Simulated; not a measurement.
# A point defect in GaN

The calculation used an electronic-structure code, DFT PBE, scalar-relativistic, plane waves, PAW. (420 eV cutoff, 3×3×3 k-mesh, Gaussian smearing of 0.01 eV, collinear spin in charge 0 alone)

Host crystal, relaxed:

```
CELL_PARAMETERS angstrom
3.21837 0.00000 0.00000
-1.60919 2.78719 0.00000
0.00000 0.00000 5.24317
ATOMIC_POSITIONS crystal
Ga 0.66667 0.33333 0.49913
Ga 0.33333 0.66667 0.99913
N 0.66667 0.33333 0.87587
N 0.33333 0.66667 0.37587
```

Supercell of 16 atoms, rows in host cell vectors: 0 0 1; 2 2 0; -2 0 0. Atoms relax at the host's cell from a start displaced at random by 0.06 Å near the defect, so other minima may exist. The cell is small, so energies carry finite-size errors of tenths of an eV. The host's Kohn–Sham gap is 1.71 eV. Atoms are taken from and returned to the elements' standard states. Charged cells are corrected for image charges with the computed static dielectric tensor (mean 10.9) and aligned with the host's potential at far atoms (alignment terms reach 1.63 eV; the program doubts the alignment in some charges, where it is up to 1.63 eV). No band-filling term is added, and the Fermi level counts from the host's valence band top.

Spin-orbit coupling is left out, which matters for the bands and energies of heavy elements. Starting moments were lost in some runs.

The defect is a foreign atom on a N site at (0.667, 0.333, 0.876) of the host cell.

| charge | E_f at the valence band top (eV) | over the neutral state (eV) | moment (μB) | largest move (Å) | atoms near the site |
| --- | --- | --- | --- | --- | --- |
| +1 | 4.59 | -2.44 | 0.00 | 0.75 | 3 Ga at 2.39 Å, 1 Ga at 2.45 Å |
| 0 | 7.03 | 0.00 | 0.11 | 0.65 | 3 Ga at 2.43 Å, 1 Ga at 2.49 Å |

Among the charges computed the stable one is +1 at the valence band top and stays so across the gap. In charge 0 the extra carrier would gain by moving to a band edge of the host, so it isn't bound in the gap. In charge 0 the cell has partly filled bands: a level of the defect may be part filled, the carrier may sit in the host's bands, or levels may cross between the k points, so transitions that involve it are doubtful. Fractional moments come from partly filled bands of the small cell.

Which element is it? Judge by the nearest distance in charge 0 and covalent radii.
A. F
B. O
C. B
D. Ca
E. Te

E. The nearest neighbour is Ga at 2.43 Å, and the summed covalent radii with Ga are 2.06 Å for B, 2.98 Å for Ca, 1.79 Å for F, 1.88 Å for O, 2.60 Å for Te, so Te fits best. Bonds can miss such sums by a tenth of an ångström or more.

Cost: 3 runs of about 32 core-minutes in all, on AMD EPYC (Zen 3) (shared hosts).